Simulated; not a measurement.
Set up this calculation, as the native input.

```yaml
Task: single point
Functional: PBE
Potentials_or_basis: built-in PAW
Cutoff: "420 eV (not typed: the program's choice for these potentials)"
k_mesh: 6 × 6 × 5
Occupations: fermi-dirac, width 0.05 eV
Spin: collinear spin, antiferromagnetic start
Starting_moments: "[3.0, -3.0, 2.0, -2.0, 0.0, 0.0, 0.0, 0.0, 0.0, 0.0, 0.0, 0.0] μB"
```

Crystal: VCrO4.

```
Cr V O
1.0
     2.78400   -4.10400    0.00000
     2.78400    4.10400    0.00000
     0.00000    0.00000    5.97700
Cr V O
2 2 8
Direct
  0.00000 0.00000 0.50000
  0.00000 0.00000 0.00000
  0.35500 0.64500 0.75000
  0.64500 0.35500 0.25000
  0.27400 0.22400 0.25000
  0.72600 0.77600 0.75000
  0.22400 0.27400 0.75000
  0.77600 0.72600 0.25000
  0.75900 0.24100 0.47400
  0.24100 0.75900 0.97400
  0.24100 0.75900 0.52600
  0.75900 0.24100 0.02600
```

These files were run (other wordings do the same):

input.yaml

```yaml
crystal:
  lattice:
    - [2.784, -4.104, 0.0]
    - [2.784, 4.104, 0.0]
    - [0.0, 0.0, 5.977]
  atoms:
    - { symbol: Cr, position: [0.0, 0.0, 0.5], spin: 3.0 }
    - { symbol: Cr, position: [0.0, 0.0, 0.0], spin: -3.0 }
    - { symbol: V, position: [0.355, 0.645, 0.75], spin: 2.0 }
    - { symbol: V, position: [0.645, 0.355, 0.25], spin: -2.0 }
    - { symbol: O, position: [0.274, 0.224, 0.25] }
    - { symbol: O, position: [0.726, 0.776, 0.75] }
    - { symbol: O, position: [0.224, 0.274, 0.75] }
    - { symbol: O, position: [0.776, 0.726, 0.25] }
    - { symbol: O, position: [0.759, 0.241, 0.474] }
    - { symbol: O, position: [0.241, 0.759, 0.974] }
    - { symbol: O, position: [0.241, 0.759, 0.526] }
    - { symbol: O, position: [0.759, 0.241, 0.026] }
hamiltonian:
  xc: pbe
  pseudopotentials: { kind: paw }
magnetization:
  spin_polarized: true
kpoints:
  mp_grid: { grid: [6, 6, 5] }
scf:
  occupations: { method: fermi_dirac, width: 0.05 }
output:
  forces: true
  stress: true
  eigenvalues: true
  write_density: true
  write_potential: true
  elf: true
  volumetric_format: npy
```

Potentials or basis: built-in PAW.

Launch:

```bash
$ dft run input.yaml --threads 4 --pin off --max-ram 11264MiB --backend cpu --events-out ev --progress --plain --runs-dir out
```

It gave:

```
Pressure               : 9.6 GPa
Largest force          : 3.350 eV/Å
Band gap on the k mesh : 1.54 eV, indirect (least direct gap 1.67 eV)
Net moment             : 0.00 μB per cell
Absolute moment        : 6.05 μB per cell
Site moments           : Cr +2.33, -2.33; V -0.00, +0.00; O -0.00, +0.00, -0.02, +0.02 μB
```

Caveat: odd divisions of the mesh miss points on the zone boundary, where band edges often lie, so the gap on the mesh can be too wide; the pressure holds a Pulay correction of +0.7 GPa for the finite cutoff; forces of over 1 eV/Å show positions far from the minimum, so gaps and moduli don't describe the material at rest.

It took 94 s on 4 threads of Arm Neoverse N1 (shared host), peak memory 1.1 GiB.
